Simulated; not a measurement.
The system is ZrIr.

```
CELL_PARAMETERS angstrom
3.31800 0.00000 0.00000
0.00000 3.31800 0.00000
0.00000 0.00000 3.31800
ATOMIC_POSITIONS crystal
Ir 0.00000 0.00000 0.00000
Zr 0.50000 0.50000 0.50000
```

Base run:

```yaml
Program: an electronic-structure code
Functional: PBEsol
Potentials_or_basis: all-electron LAPW, scalar-relativistic
Cutoff: 227 eV (chosen from the basis error)
Basis_error_allowed: 0.001 eV/atom
k_mesh: 8 × 8 × 8
Occupations: gaussian, width 0.05 eV
Spin: no spin polarisation
```

Its results: band gap on the k mesh none (metal or under the smearing width); pressure -8.5 GPa.

Problem. The run is repeated on the same cell with these changes: functional from PBEsol to RPBE. What comes out?

Solution. Band gap on the k mesh none (metal or under the smearing width); pressure 1.0 GPa.

RPBE binds less tightly than PBEsol, so the same cell stands under more pressure.

Wall-clock times with 2 atoms in the input: RPBE single point, 12 s; PBEsol single point, 12 s. They ran on one thread of Arm Neoverse V2. Each time covers all that its run computed. The hosts were shared with other jobs. The program was a development build.
